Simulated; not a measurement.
SiF4 on the (111) surface of Sn, space group Fd-3m (No. 227) (top face towards +c; held atoms: 1, 2, 3, 4, 5, 6, 7, 8), one molecule per 74.8 Å². Starting structure (heteroatom down, lowest atom F over a hollow Sn-Sn site; the molecule's atoms stand last):

```
CELL_PARAMETERS angstrom
9.29642 0.00000 0.00000
-4.64821 8.05093 0.00000
0.00000 0.00000 24.83736
ATOMIC_POSITIONS crystal
Sn 0.66667 0.33333 0.32210
Sn 0.66667 0.83333 0.32210
Sn 0.16667 0.33333 0.32210
Sn 0.16667 0.83333 0.32210
Sn 0.50000 0.50000 0.36030
Sn 0.50000 0.00000 0.36030
Sn 0.00000 0.50000 0.36030
Sn 0.00000 0.00000 0.36030
Sn 0.00000 0.50000 0.47906
Sn 0.00000 0.00000 0.47906
Sn 0.50000 0.50000 0.47906
Sn 0.50000 0.00000 0.47906
Sn 0.83333 0.66667 0.51684
Sn 0.83333 0.16667 0.51684
Sn 0.33333 0.66667 0.51684
Sn 0.33333 0.16667 0.51684
Si 0.66667 0.33333 0.61388
F 0.82114 0.49692 0.63495
F 0.66667 0.33333 0.55066
F 0.50308 0.32422 0.63495
F 0.67578 0.17886 0.63495
```

All numbers below come from DFT PBE+D3(BJ), scalar-relativistic, plane waves, PAW. Cutoff 420 eV; k points 3×3×1 on the computed 21-atom cell (Γ-centred); Gaussian smearing, width 0.10 eV; no spin polarisation. A dipole correction removes the field between periodic images along c.

E_ads is per molecule, from the clean relaxed slab and the free relaxed molecule; negative means bound; no zero-point or thermal terms, forces under 0.04 eV/Å, and the free molecule is spin-polarised where open-shell. Heights count from the highest slab atom.

Question: What does it relax to?

Answer: E_ads = -0.14 eV; the molecule stays whole. Final structure after 11 steps:

```yaml
crystal:
  lattice:
    - [9.29642, 0.00000, 0.00000]
    - [-4.64821, 8.05093, 0.00000]
    - [0.00000, 0.00000, 24.83736]
  atoms:
    - { symbol: Sn, position: [0.66667, 0.33333, 0.32210] }
    - { symbol: Sn, position: [0.66667, 0.83333, 0.32210] }
    - { symbol: Sn, position: [0.16667, 0.33333, 0.32210] }
    - { symbol: Sn, position: [0.16667, 0.83333, 0.32210] }
    - { symbol: Sn, position: [0.50000, 0.50000, 0.36030] }
    - { symbol: Sn, position: [0.50000, 0.00000, 0.36030] }
    - { symbol: Sn, position: [0.00000, 0.50000, 0.36030] }
    - { symbol: Sn, position: [0.00000, 0.00000, 0.36030] }
    - { symbol: Sn, position: [0.00099, 0.50032, 0.47889] }
    - { symbol: Sn, position: [0.00000, 0.00000, 0.47864] }
    - { symbol: Sn, position: [0.49968, 0.50067, 0.47889] }
    - { symbol: Sn, position: [0.49933, 0.99901, 0.47889] }
    - { symbol: Sn, position: [0.83374, 0.66713, 0.51578] }
    - { symbol: Sn, position: [0.83339, 0.16626, 0.51578] }
    - { symbol: Sn, position: [0.33333, 0.66667, 0.51772] }
    - { symbol: Sn, position: [0.33287, 0.16661, 0.51578] }
    - { symbol: Si, position: [0.66667, 0.33333, 0.67790] }
    - { symbol: F, position: [0.82626, 0.49358, 0.69898] }
    - { symbol: F, position: [0.66667, 0.33333, 0.61436] }
    - { symbol: F, position: [0.50642, 0.33269, 0.69898] }
    - { symbol: F, position: [0.66731, 0.17374, 0.69898] }
```

Each end is the local minimum that its start leads to.

Wall times, where recorded: PBE+D3(BJ) cell relaxation (2 atoms), 9.4 s; PBE+D3(BJ) single point (3 runs, 5 to 21 atoms), 4.8 to 29 s each; PBE+D3(BJ) relaxation (3 runs, 16 to 21 atoms), 78 s to 27 min each. They ran on 4 threads of various Arm Neoverse and Intel Xeon processors. Launch command: `dft run input.yaml --threads 4 --pin off --max-ram 10240MiB --backend cpu --events-out ev --progress --plain --runs-dir out`. This isn't a like-for-like benchmark. The hosts were shared, so the times are rough. The program was a development build.
